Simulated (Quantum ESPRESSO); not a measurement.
# SiC (Moissanite 3C) (F-43m) in Quantum ESPRESSO: notebook, part 2 of 3

Quantum ESPRESSO 7.5.

## (3) Phonons, PBE+D3(BJ)

pw.in

```
&CONTROL
  calculation = 'scf'
  prefix = 'pwscf'
  outdir = './tmp'
  pseudo_dir = './pseudo'
  tprnfor = .true.
  tstress = .true.
  disk_io = 'low'
/
&SYSTEM
  ibrav = 0
  nat = 2
  ntyp = 2
  ecutwfc = 82
  nbnd = 9
  occupations = 'smearing'
  smearing = 'fd'
  degauss = 0.00367493
  vdw_corr = 'grimme-d3'
  dftd3_version = 4
  dftd3_threebody = .false.
/
&ELECTRONS
  conv_thr = 4d-10
  electron_maxstep = 120
  mixing_beta = 0.5
/
ATOMIC_SPECIES
Si    28.0850 Si.upf
C     12.0110 C.upf
CELL_PARAMETERS angstrom
   0.0000000000    2.1790000000    2.1790000000
   2.1790000000    0.0000000000    2.1790000000
   2.1790000000    2.1790000000    0.0000000000
ATOMIC_POSITIONS crystal
Si     0.0000000000    0.0000000000    0.0000000000
C      0.7500000000    0.7500000000    0.7500000000
K_POINTS automatic
6 6 6 1 1 1
```

relax.in

```
&CONTROL
  calculation = 'vc-relax'
  prefix = 'pwscf'
  outdir = './tmp'
  pseudo_dir = './pseudo'
  tprnfor = .true.
  tstress = .true.
  disk_io = 'low'
  nstep = 40
  forc_conv_thr = 0.0001
  etot_conv_thr = 1d-06
/
&SYSTEM
  ibrav = 0
  nat = 2
  ntyp = 2
  ecutwfc = 82
  nbnd = 9
  occupations = 'smearing'
  smearing = 'fd'
  degauss = 0.00367493
  vdw_corr = 'grimme-d3'
  dftd3_version = 4
  dftd3_threebody = .false.
/
&ELECTRONS
  conv_thr = 4d-10
  electron_maxstep = 120
  mixing_beta = 0.5
/
&IONS
  ion_dynamics = 'bfgs'
/
&CELL
  cell_dynamics = 'bfgs'
  press = 0
  press_conv_thr = 0.2
/
ATOMIC_SPECIES
Si    28.0850 Si.upf
C     12.0110 C.upf
CELL_PARAMETERS angstrom
   0.0000000000    2.1790000000    2.1790000000
   2.1790000000    0.0000000000    2.1790000000
   2.1790000000    2.1790000000    0.0000000000
ATOMIC_POSITIONS crystal
Si     0.0000000000    0.0000000000    0.0000000000
C      0.7500000000    0.7500000000    0.7500000000
K_POINTS automatic
6 6 6 1 1 1
```

scf2.in

```
&CONTROL
  calculation = 'scf'
  prefix = 'pwscf'
  outdir = './tmp'
  pseudo_dir = './pseudo'
  tprnfor = .true.
  tstress = .true.
  disk_io = 'low'
/
&SYSTEM
  ibrav = 0
  nat = 2
  ntyp = 2
  ecutwfc = 82
  nbnd = 9
  occupations = 'fixed'
  vdw_corr = 'grimme-d3'
  dftd3_version = 4
  dftd3_threebody = .false.
/
&ELECTRONS
  conv_thr = 1d-13
  electron_maxstep = 120
  mixing_beta = 0.5
  startingpot = 'file'
  startingwfc = 'file'
/
ATOMIC_SPECIES
Si    28.0850 Si.upf
C     12.0110 C.upf
CELL_PARAMETERS angstrom
   0.0000000000    2.1741843432    2.1741843432
   2.1741843432    0.0000000000    2.1741843432
   2.1741843432    2.1741843432    0.0000000000
ATOMIC_POSITIONS crystal
Si     0.0000000000    0.0000000000    0.0000000000
C      0.7500000000    0.7500000000    0.7500000000
K_POINTS automatic
6 6 6 1 1 1
```

d3hess.in

```
&INPUT
  prefix = 'pwscf'
  outdir = './tmp'
  step = 0.001
/
```

ph.in

```
phonons of SiC
&INPUTPH
  prefix = 'pwscf'
  outdir = './tmp'
  tr2_ph = 1d-16
  fildyn = 'dyn'
  niter_ph = 60
  alpha_mix(1) = 0.7
  epsil = .true.
/
0.0000000000 0.0000000000 0.0000000000
```

dynmat.in

```
&INPUT
  fildyn = 'dyn'
  asr = 'crystal'
  lperm = .true.
  filout = 'dynmat.disp'
  fileig = 'dynmat.eig'
/
```

dynmat_lo.in

```
&INPUT
  fildyn = 'dyn'
  asr = 'crystal'
  filout = 'dynmat_lo.disp'
  fileig = 'dynmat_lo.eig'
  q(1) = 0
  q(2) = 0
  q(3) = 1
/
```

Potentials or basis: PseudoDojo 0.4.1 SR PBE standard.

Run with:

```
OMP_NUM_THREADS=1 pw.x -in pw.in > pw.out
OMP_NUM_THREADS=1 pw.x -in relax.in > relax.out
OMP_NUM_THREADS=1 pw.x -in scf2.in > scf2.out
OMP_NUM_THREADS=1 d3hess.x -in d3hess.in > d3hess.out
OMP_NUM_THREADS=1 ph.x -in ph.in > ph.out
OMP_NUM_THREADS=1 dynmat.x -in dynmat.in > dynmat.out
OMP_NUM_THREADS=1 dynmat.x -in dynmat_lo.in > dynmat_lo.out
```

pw.out:

```text
This program is part of the open-source Quantum ESPRESSO suite
     for quantum simulation of materials; please cite
[... 9 lines left out ...]
     --------------------
     sticks:   dense  smooth     PW     G-vecs:    dense   smooth      PW
     Sum         769     769    241                14067    14067    2421

     Using Slab Decomposition

     bravais-lattice index     =            0
     lattice parameter (alat)  =       5.8233  a.u.
     unit-cell volume          =     139.6363 (a.u.)^3
     number of atoms/cell      =            2
     number of atomic types    =            2
     number of electrons       =         8.00
     number of Kohn-Sham states=            9
     kinetic-energy cutoff     =      82.0000  Ry
     charge density cutoff     =     328.0000  Ry
     scf convergence threshold =      4.0E-10
     mixing beta               =       0.5000
     number of iterations used =            8  plain     mixing
     Exchange-correlation= PBE
                           (   1   4   3   4   0   0   0)

     celldm(1)=   5.823326  celldm(2)=   0.000000  celldm(3)=   0.000000
     celldm(4)=   0.000000  celldm(5)=   0.000000  celldm(6)=   0.000000

     crystal axes: (cart. coord. in units of alat)
               a(1) = (   0.000000   0.707107   0.707107 )
               a(2) = (   0.707107   0.000000   0.707107 )
               a(3) = (   0.707107   0.707107   0.000000 )

     reciprocal axes: (cart. coord. in units 2 pi/alat)
               b(1) = ( -0.707107  0.707107  0.707107 )
               b(2) = (  0.707107 -0.707107  0.707107 )
               b(3) = (  0.707107  0.707107 -0.707107 )
[... 90 lines left out ...]

     Dense  grid:    14067 G-vectors     FFT dimensions: (  36,  36,  36)

     Initial potential from superposition of free atoms

     starting charge       7.9993, renormalised to       8.0000
     Starting wfcs are    8 randomized atomic wfcs +    1 random wfcs

     Self-consistent Calculation

     iteration #  1     ecut=    82.00 Ry     beta= 0.50
     Davidson diagonalization with overlap
     ethr =  1.00E-02,  avg # of iterations =  5.9

     total energy              =     -20.47665649 Ry
     estimated scf accuracy    <       0.43923558 Ry
[... 50 lines left out ...]
     iteration #  9     ecut=    82.00 Ry     beta= 0.50
     Davidson diagonalization with overlap
     ethr =  1.46E-11,  avg # of iterations =  2.8

     End of self-consistent calculation

          k = 0.0589 0.0589 0.0589 (  1777 PWs)   bands (ev):

    -5.7783   8.7668   9.3993   9.3993  15.9617  16.9570  16.9822  16.9822
    23.2820
[... 73 lines left out ...]
    -1.1399   2.0585   5.8234   6.4086  11.3319  14.3183  23.0173  23.0331
    23.9873

          k =-0.5303 0.1768-0.0589 (  1744 PWs)   bands (ev):

    -2.1506   3.1774   5.5697   6.5779  13.0889  16.1762  19.7937  21.8166
    23.3920

          k =-0.4125 0.0589 0.0589 (  1747 PWs)   bands (ev):
[... 51 lines left out ...]
    -2.0257   1.4795   6.4049   7.9802  14.6450  17.2305  18.0434  20.6661
    24.1730

     the Fermi energy is    10.3612 ev

!    total energy              =     -20.58435104 Ry
     estimated scf accuracy    <          1.5E-10 Ry
     smearing contrib. (-TS)   =      -0.00000000 Ry
     internal energy E=F+TS    =     -20.58435104 Ry

     The total energy is F=E-TS. E is the sum of the following terms:
     one-electron contribution =       5.61537793 Ry
     hartree contribution      =       2.33367910 Ry
     xc contribution           =      -7.55792393 Ry
     ewald contribution        =     -20.93122177 Ry
     DFT-D3 Dispersion         =      -0.04426238 Ry

     convergence has been achieved in   9 iterations

     Forces acting on atoms (cartesian axes, Ry/au):

     atom    1 type  1   force =     0.00000000    0.00000000    0.00000000
     atom    2 type  2   force =     0.00000000    0.00000000    0.00000000

     Total force =     0.000000     Total SCF correction =     0.000000

     Computing stress (Cartesian axis) and pressure

          total   stress  (Ry/bohr**3)                   (kbar)     P=      -14.52
  -0.00009872  -0.00000000  -0.00000000          -14.52       -0.00       -0.00
  -0.00000000  -0.00009872   0.00000000           -0.00      -14.52        0.00
  -0.00000000   0.00000000  -0.00009872           -0.00        0.00      -14.52

=------------------------------------------------------------------------------=
   JOB DONE.
=------------------------------------------------------------------------------=
```

scf2.out:

```text
This program is part of the open-source Quantum ESPRESSO suite
     for quantum simulation of materials; please cite
[... 9 lines left out ...]
     --------------------
     sticks:   dense  smooth     PW     G-vecs:    dense   smooth      PW
     Sum         757     757    241                13851    13851    2421
[... 312 lines left out ...]
  -0.00000044   0.00000000  -0.00000000           -0.06        0.00       -0.00
   0.00000000  -0.00000044  -0.00000000            0.00       -0.06       -0.00
   0.00000000  -0.00000000  -0.00000044            0.00       -0.00       -0.06

=------------------------------------------------------------------------------=
   JOB DONE.
=------------------------------------------------------------------------------=
```

What came out:

- Free energy: -280.0649 eV
- Relaxed volume: 10.28 Å³/atom
- Relaxed cell: a = 3.075 Å, b = 3.075 Å, c = 3.075 Å, α = 60.00°, β = 60.00°, γ = 60.00°
- Space group after relaxing (to 0.05 Å): F-43m (No. 216)
- Pressure after relaxing: 0.0 GPa
- Electronic dielectric tensor (diagonal): 6.91
- Born charges (mean of the diagonal): Si +2.70; C -2.71 e
- Highest phonon frequency at Γ, LO-TO splitting left out: 796 cm⁻¹
- Static dielectric tensor (diagonal): 10.19

The path:
```csv
step,energy change (eV),largest force (eV/Å),pressure (GPa),volume (Å³)
1,0.0000,0.0000,-1.45,20.69
2,-0.0006,0.0000,0.17,20.54
3,-0.0006,0.0000,0.00,20.56
```

Final structure:
```yaml
crystal:
  lattice:
    - [0.00000, 2.17418, 2.17418]
    - [2.17418, 0.00000, 2.17418]
    - [2.17418, 2.17418, 0.00000]
  atoms:
    - { symbol: Si, position: [0.00000, 0.00000, 0.00000] }
    - { symbol: C, position: [0.75000, 0.75000, 0.75000] }
```

Phonon frequencies in cm⁻¹ (negative: imaginary):
```csv
q point,frequencies
"(0.000, 0.000, 0.000)",1 1 1 796 796 796
```

Electronic dielectric tensor:
```
6.91 0.00 0.00
0.00 6.91 0.00
0.00 0.00 6.91
```

Born effective charge tensors (e):
atom 1, Si
```
2.70 0.00 0.00
0.00 2.70 0.00
0.00 0.00 2.70
```
atom 2, C
```
-2.71  0.00  0.00
 0.00 -2.71  0.00
 0.00  0.00 -2.71
```

Optical modes at Γ, degenerate ones joined, polar ones without the macroscopic field:
```csv
cm⁻¹,components,symmetry,active in,"IR intensity, summed ((D/Å)²/amu)"
796,3,T2,IR and Raman,60.22
```

Zone-centre frequencies without and with the macroscopic field along z (cm⁻¹):
```csv
,optical modes in rising order
without,796 796 796
with the field,796 796 967
```

Static dielectric tensor, electrons and zone-centre modes:
```
10.19  0.00  0.00
 0.00 10.19  0.00
 0.00  0.00 10.19
```

(Part 2 of 3 ends here.)
